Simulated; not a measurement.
## SiO2 at several levels of theory

One geometry, relaxed with PBE, and single points on it; plane waves with PAW potentials, scalar-relativistic unless the row names spin-orbit coupling. No spin polarisation. Meshes are on the primitive cell of 9 atoms. Gaps are the least over mesh and band path; pressure is positive in compression. Smearing is Gaussian, 0.02 eV.

```cif
data_structure
_symmetry_space_group_name_H-M 'R32:H'
_symmetry_Int_Tables_number 155
_cell_length_a 8.0401
_cell_length_b 8.0401
_cell_length_c 7.8957
_cell_angle_alpha 90.000
_cell_angle_beta 90.000
_cell_angle_gamma 120.000
_cell_volume 442.02
loop_
_atom_site_label
_atom_site_type_symbol
_atom_site_symmetry_multiplicity
_atom_site_Wyckoff_symbol
_atom_site_fract_x
_atom_site_fract_y
_atom_site_fract_z
_atom_site_occupancy
Si1 Si 9 e 0.21468 0.00000 0.50000 1
O1 O 9 e 0.80935 0.00000 0.50000 1
O2 O 9 d 0.66667 0.66735 0.33333 1
```

```
level cutoff (eV) k mesh gap (eV) pressure (GPa) rough cost with bands (core-min)
  PBE          420   6×6×6      5.57             0.0                               2.8
```

Question: What do r2SCAN, LDA give on the same cell?

Answer:
```csv
level,cutoff (eV),k mesh,gap (eV),pressure (GPa),rough cost with bands (core-min)
r2SCAN,500,6×6×6,6.23,-4.0,4
LDA,420,6×6×6,5.41,-5.3,2.8
```

This form isn't the usual stable structure of the compound.

Hardware used for the timed runs behind this: 2 threads of Arm Neoverse V2. The hosts were shared, and the program was a development build.
